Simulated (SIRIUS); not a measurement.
PbO (Litharge) under changes of volume

One of the cells (19.940 Å³/atom); the others are scaled copies at fixed shape and fractional positions:

```
CELL_PARAMETERS angstrom
3.99000 0.00000 0.00000
0.00000 3.99000 0.00000
0.00000 0.00000 5.01000
ATOMIC_POSITIONS crystal
Pb 0.50000 0.00000 0.76000
Pb 0.00000 0.50000 0.24000
O 0.50000 0.50000 0.00000
O 0.00000 0.00000 0.00000
```

- Program: SIRIUS 7.12.0
- Functional: PBEsol
- Potentials or basis: all-electron FP-LAPW
- Cutoff: 279 eV
- Basis: apw+lo standard
- k mesh: 6 × 6 × 5
- Occupations: fermi-dirac, width 0.05 eV
- Spin: no spin polarisation

```csv
volume (Å³/atom),energy over the lowest point (meV/atom),gap on the mesh (eV)
18.744,13.37,0.99
19.142,4.15,1.03
19.541,0.00,1.07
19.940,0.18,1.10
20.339,?,?
20.738,12.25,1.16
21.136,23.24,1.19
```

Question: What does the run at 20.339 Å³/atom give?

Answer: Energy over the lowest point 4.43 meV/atom; gap on the mesh 1.13 eV.

Worked out: A Birch-Murnaghan fit of order 3 (a polynomial in V^(-2/3)) to the other rows has its minimum at 19.72 Å³/atom with B0 = V·E''(V) = 84 GPa and B' = 4.5 at fixed shape and positions, which overstates the stiffness. It gives 4.44 meV/atom at 20.339 Å³/atom, against the run's 4.43. A straight line through the other rows of the gap, of slope 1.64 eV per unit of ln V, gives 1.13 eV, against the run's 1.13.

Energies are extrapolated to zero smearing.

Caveats: spin-orbit coupling is left out, which as a rule narrows the gap of such compounds by several tenths of an eV; an odd mesh through Γ misses points on the zone boundary, where band edges often lie.

Time and hardware: 6 of the runs behind this (PBEsol equation of state; inputs of 4 atoms) needed 4.5 to 18 min of wall time each (median 6.9 min), on 2 threads of Intel Xeon Platinum 8488C (Sapphire Rapids). The hosts were shared with other jobs.
